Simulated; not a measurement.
**LiAu under pressure: fit and missing row**

LiAu, Pm-3m, a = 3.123 Å. The structure is a Materials Project entry; whether it is the stable form wasn't checked. The program: PBE, PAW, 420 eV, Γ-centred 14×14×14 mesh on 2 atoms, Gaussian smearing 0.10 eV; no spin polarisation. Cell and atoms are relaxed at each pressure, and no other structure is tried, so the rows at high pressure may lie past a change of phase.

| V (Å³/atom) | P (GPa) |
| --- | --- |
| ? | 59.99 |
| 11.695 | 29.97 |
| 12.843 | 14.99 |
| 13.671 | 7.99 |
| 14.520 | 2.98 |
| 15.229 | -0.03 |
| 16.253 | -3.08 |

**Question.** Take V0 = 15.229 Å³/atom, count pressures from its P0 = -0.03 GPa, fit the third-order Birch–Murnaghan form to the other rows, and predict the missing volume.

**Answer.** With the Eulerian strain f = ½[(V0/V)^(2/3) − 1] and y = (P − P0)/[3f(1 + 2f)^(5/2)], the form is the line y = B0 + 1.5 B0 (B0′ − 4) f. Rows (f, y): 0.09623, 66.9; 0.06015, 62.7; 0.03730, 59.9; 0.01615, 57.4; -0.02123, 53.4. Means f = 0.03772, y = 60.060; Σ(Δf)² = 0.007867, ΣΔfΔy = 0.9095; the slope is their ratio. y = 55.70 + 115.6 f GPa, so B0 = 55.7 GPa and B0′ = 4 + 2 × (115.6)/(3 × 55.70) = 5.38. P = 59.99 GPa is met at f = 0.14560 (y = 72.53), so V = V0 (1 + 2f)^(−3/2) = 10.380 Å³/atom. The run gave 10.366 Å³/atom, so the fit is 0.014 Å³/atom too high, 0.24 % of the span of the series, against an rms of 0.002 Å³/atom on the fitted rows. The row lies outside the fitted range. A fourth-order term fitted to the same rows gives P = 60.95 GPa at this row's volume (the line 60.41, the run 59.99), no gain. Also, this row ran on the mesh 16×16×16, its neighbour on 14×14×14, which can shift it a little.

The mesh isn't the same in all rows (14×14×14, 16×16×16). Spin–orbit coupling is left out, which can shift energies with elements as heavy as these.

Cost: 7 of the runs behind this (inputs of 2 atoms) took 6.2 to 9.1 s of wall time each (median 7.9 s), on 1 to 2 threads of Arm Neoverse V1 (where recorded). Of these: PBE cell relaxation, 6.6 s on 2 threads. Some hosts were shared with other jobs. The program was a development build.
